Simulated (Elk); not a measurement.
An Elk run on SbAs with settings drawn from a wide range, so not all are converged; totals and levels move with the basis, and no second program has checked them. Computed with DFT, LDA (Perdew-Zunger), all-electron APW+lo, Dirac cores, scalar-relativistic bands in Elk 11.2.3 with local patches. Elk's input is in atomic units.

Command: `OMP_NUM_THREADS=1 elk` The run took 91 s on 1 thread of Arm Neoverse N1 (shared host), peak memory 0.09 GiB.

```
tasks
  0
  110
  115
  21

xctype
  2

rgkmax
  7.5

gmaxvr
  12

lmaxapw
  10

lmaxo
  8

lmaxi
  2

nrmtscf
  1

nempty
  12

epspot
  1e-05

epsengy
  0.0001

maxscl
  60

swidth
  0.001

stype
  3

lradstp
  4

mixtype
  3

hmaxvr
  6

tforce
  .false.

sppath
  './'

avec
  3.85359865849 2.22487622281 6.91615098111
  -3.85359865849 2.22487622281 6.91615098111
  0.00000000000 -4.44975244562 6.91615098111

atoms
  2
  'Sb.in'
  1
  0.500000000000 0.500000000000 0.500000000000   0.000 0.000 0.000
  'As.in'
  1
  0.000000000000 0.000000000000 0.000000000000   0.000 0.000 0.000

ngridk
  10 10 10

plot1d
  9 30
  0.0000000000 0.0000000000 0.0000000000
  0.5000000000 0.5000000000 0.5000000000
  0.7643424795 0.2356575205 0.5000000000
  0.5000000000 -0.2356575205 0.2356575205
  0.5000000000 -0.0000000000 0.0000000000
  0.0000000000 0.0000000000 0.0000000000
  0.3678287602 -0.3678287602 -0.0000000000
  0.6321712398 -0.0000000000 0.3678287602
  0.5000000000 -0.0000000000 0.5000000000
```

Muffin-tin radii in the species files: As 2.16, Sb 2.34 bohr.

The cell comes from COD entry 9001315, which wasn't checked; take it as a given geometry. The listed cell was then made from it by scaling, straining or moving an atom.

Spin–orbit coupling is left out, though it moves levels of the heavy atoms by tenths of an eV or more.

Question: What does the run give?

Answer: It converged; total energy -8736.2310 Ha, charge error 0.0039 e; sphere charges Sb1 48.18, As2 30.70 e; gap none; Sb1 core levels 1s 30245.9, 2s 4598.3, 2p1/2 4303.9, 2p3/2 4052.5, 3s 897.4, 3p1/2 776.9, 3p3/2 730.5, 3d3/2 516.9, 3d5/2 507.2, 4s 143.8, 4p1/2 103.0, 4p3/2 94.3 eV below the Fermi level; 15 SCF iterations.
